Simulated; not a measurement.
**SnP: LAPW beside PAW**

Does the method matter for SnP? The same cell, functional and mesh are run with LAPW, all electrons, frozen-core PAW and all-electron PAW on datasets made for the crystal.

Program: an electronic-structure code. Level of theory: DFT r²SCAN, scalar-relativistic. These are calculated values, not measurements.

## Step 1: Starting point

It takes space group I4mm (No. 107, tetragonal). Conventional cell: a = 3.841 Å, b = 3.841 Å, c = 6.070 Å, α = 90.00°, β = 90.00°, γ = 90.00°. Sn (site symmetry 4mm) is surrounded by 5 P at 2.61 to 2.75 Å. P (site symmetry 4mm) is surrounded by 5 Sn at 2.61 to 2.75 Å.

As a file:

```
Sn P
1.0
    -1.92034    1.92034    3.03504
     1.92034   -1.92034    3.03504
     1.92034    1.92034   -3.03504
Sn P
1 1
Cartesian
  0.0000 0.0000 0.0037
  0.0000 0.0000 3.4684
```

The cell is one relaxed in the Materials Project, used as it stands.

Atoms are numbered in the order of the input: Sn1, P2.

## Step 2: LAPW, all electrons

File input.yaml:

```yaml
crystal:
  lattice:
    - [-1.9203422812, 1.9203422812, 3.0350411077]
    - [1.9203422812, -1.9203422812, 3.0350411077]
    - [1.9203422812, 1.9203422812, -3.0350411077]
  atoms:
    - { symbol: Sn, position: [0.0006089, 0.0006089, 0.0] }
    - { symbol: P, position: [0.5713921, 0.5713921, 0.0] }
kpoints:
  mp_grid: { grid: [12, 12, 12] }
  band_path:
    path:
      - [0.0, 0.0, 0.0]
      - [0.0, 0.0, 0.5]
      - [0.25, 0.25, 0.25]
      - [0.0, 0.5, 0.0]
      - [0.0, 0.0, 0.0]
      - [0.5, 0.5, -0.5]
      - [0.3500848037, 0.6499151963, -0.3500848037]
      - [-0.3500848037, 0.3500848037, 0.3500848037]
      - [0.0, 0.0, 0.0]
    npoints: 8
scf:
  occupations: { method: fermi_dirac, width: 0.08 }
hamiltonian:
  xc: r2scan
  pseudopotentials: { kind: all_electron, lapw: { basis_error: 0.0005 } }
output:
  forces: true
  stress: true
  eigenvalues: true
  populations: true
  dos: { projected: true, de: 0.2, e_range: [-14, 8] }
```

## Step 3: Frozen-core PAW

input.yaml: that of step 2 with these lines changed.

```diff
@@ -26,3 +26,3 @@
   xc: r2scan
-  pseudopotentials: { kind: all_electron, lapw: { basis_error: 0.0005 } }
+  pseudopotentials: { kind: paw }
 output:
@@ -31,3 +31,5 @@
   eigenvalues: true
+  efg: { contact_densities: true }
   populations: true
+  bader: true
   dos: { projected: true, de: 0.2, e_range: [-14, 8] }
```

## Step 4: All-electron PAW on datasets made for the crystal

input.yaml: that of step 3 with these lines changed.

```diff
@@ -26,3 +26,3 @@
   xc: r2scan
-  pseudopotentials: { kind: paw }
+  pseudopotentials: { kind: all_electron, datasets: crystal }
 output:
@@ -32,4 +32 @@
   efg: { contact_densities: true }
-  populations: true
-  bader: true
-  dos: { projected: true, de: 0.2, e_range: [-14, 8] }
```

(Steps that only read results are left out.)

Q: Predict the outcome of this session. Wanted: pressure; gap; largest force; Bader charges.

The runs gave:

| quantity | value |
| --- | --- |
| pressure | LAPW -0.15, PAW -0.15, crystal datasets -0.16 GPa |
| gap (LAPW) | none |
| largest force | LAPW 0.016, PAW 0.017, crystal datasets 0.017 eV/Å |
| Bader charges (PAW) | Sn1 +0.90, P2 -0.90 e |

The pressure is within half a GPa of zero, so the volume is close to equilibrium at this level. With 35 electrons in the bands of a cell, and no spin, a band must be partly filled: it is a metal at this level. Within 0.3 eV of the Fermi level the largest projected share is P 3p (36 %). The projection holds only the free atom's occupied shells (Sn 5s, Sn 5p, P 3s, P 3p in this range). The field gradient at Sn1, the largest by crystal datasets, is -3.21 by PAW and -3.34 by crystal datasets (10²¹ V/m²), within 5 %. No spin–orbit coupling: at heavy atoms the gradients can be off by tens of per cent for that reason. In pressure, PAW differs from LAPW by less than 0.01 GPa. LAPW took about 1.5 times as long as PAW (61 s against 40 s, on a shared host and with the outputs that each input asks for).
